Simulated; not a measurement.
# Si with Sc replacing Si — gradients around a point defect

Defect: Sc replacing Si, cell charge -1, 54 atoms; a supercell of Si (diamond type, Fd-3m) built from an entry of the Crystallography Open Database (COD) (the entry's cell lengths or inner coordinates differ somewhat from later room-temperature determinations), with all atoms left at the host's positions.

Space group F-43m (No. 216); a = 16.2814 Å.

| site | Wyckoff | site symmetry | x | y | z |
| --- | --- | --- | --- | --- | --- |
| Sc | 4d | -43m | 0.2500 | 0.7500 | 0.2500 |
| Si2 | 48h | ..m | 0.4167 | 0.7500 | 0.4167 |
| Si5 | 16e | .3m | 0.5833 | 0.5833 | 0.4167 |
| Si9 | 16e | .3m | 0.9167 | 0.4167 | 0.5833 |
| Si15 | 24g | 2.mm | 0.7500 | 0.4167 | 0.7500 |
| Si28 | 16e | .3m | 0.1667 | 0.8333 | 0.1667 |
| Si30 | 24f | 2.mm | 0.5000 | 0.8333 | 0.5000 |
| Si32 | 48h | ..m | 0.5000 | 0.6667 | 0.3333 |
| Si41 | 4b | -43m | 0.5000 | 0.5000 | 0.5000 |
| Si45 | 16e | .3m | 0.8333 | 0.3333 | 0.6667 |

One atom of each set is listed; the run and its k-mesh use a cell of 54 atoms with edges of 11.51, 11.51, 11.51 Å.

Level of theory: DFT, PBE, plane waves and PAW, scalar-relativistic, 420 eV cutoff, Γ-centred 2×2×2 k-points, Fermi–Dirac smearing 0.01 eV, cell charge -1.

Conventions: |V_zz| ≥ |V_yy| ≥ |V_xx|, η = (V_xx − V_yy)/V_zz, C_Q = eQV_zz/h.

Moments used: Q(45Sc) = -220.0 mb. A dash for C_Q marks nuclei without such a moment.

(1) What gradients do the nuclei at and around the defect feel?

## Answers

(1) The run is not spin-polarised.

```csv
site,atoms alike,distance (Å),V_zz (10²¹ V/m²),η,C_Q (MHz)
Sc,1,0.00,0.00,–,0
Si28,4,2.35,-5.72,0.00,–
Si2,12,3.84,-0.25,0.67,–
Si32,12,4.50,0.16,0.09,–
Si15,6,5.43,0.076,0.98,–
Si30,6,5.91,-0.38,0.00,–
Si5,4,6.65,0.13,0.00,–
Si9,4,6.65,0.15,0.00,–
Si45,4,7.05,-0.066,0.00,–
Si41,1,7.05,0.00,–,–
```

In the pure host every site is cubic and has no gradient, so all of these come from the defect and its images.

The impurity has 4 Si at 2.35 Å.

The defect repeats with the cell of 54 atoms, so it feels its images. Si30, Si5, Si9, Si45 and Si41 lie about as near to a second image as to the first, so V_zz and η there (zeros too) aren't those beside a lone defect. A uniform background compensates the cell's charge. With a gap of 0.6 eV on this mesh, small gradients can still move by 0.1 × 10²¹ V/m² or more as the k-mesh gets denser. The neighbours have not yet relaxed around the defect (largest force 3.0 eV/Å), and relaxing can change the values around it severalfold. Where η is near 1 the sign of V_zz means little.

Hardware: 1 thread of Arm Neoverse V1 (aarch64; 8 cores open to the job, memory cap 3.0 GiB, no GPU), a shared host with a load of 0.4 a core. Wall time 74 s, CPU time 74 s, peak memory 1.7 GiB.
